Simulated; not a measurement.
LuSb:

```
Lu Sb
1.0
     0.00000    3.03933    3.03933
     3.03933    0.00000    3.03933
     3.03933    3.03933    0.00000
Lu Sb
1 1
Direct
  0.00000 0.00000 0.00000
  0.50000 0.50000 0.50000
```

The cell is a database's computed one.

Base run:

```yaml
Program: an electronic-structure code
Functional: BLYP
Potentials_or_basis: built-in PAW
Cutoff: "420 eV (not typed: the program's choice for these potentials)"
k_mesh: 8 × 8 × 8
Occupations: fermi-dirac, width 0.05 eV
Spin: no spin polarisation
```

Its results: band gap on the k mesh none (metal or under the smearing width); pressure 3.7 GPa.

**Question.** After a change of settings the same cell gave: band gap on the k mesh none (metal or under the smearing width); pressure 0.5 GPa. Which change was it?
A. functional from BLYP to RPBE
B. functional from BLYP to PBE; occupations from fermi-dirac, width 0.05 eV to gaussian, width 0.012 eV
C. functional from BLYP to revPBE
D. functional from BLYP to PBEsol

**Answer.** B.

Caveats: spin-orbit coupling is left out, which moves the levels of the heavy elements (some runs); the PAW data sets come from PBE, with cores solved anew for the run's functional, which leaves a small shift of forces and pressure (some runs).

Cost: 6 timed runs behind this (inputs of 2 atoms) needed 1.1 to 6.2 s of wall time each (median 2.4 s), on 2 threads of Intel Xeon Platinum 8488C (Sapphire Rapids). Of these: PBE single point, 1.1 s; RPBE band structure, 2.2 s; PBEsol band structure, 2.4 s; BLYP band structure, 2.6 s. This isn't a like-for-like benchmark. The hosts were shared, and the program was a development build.
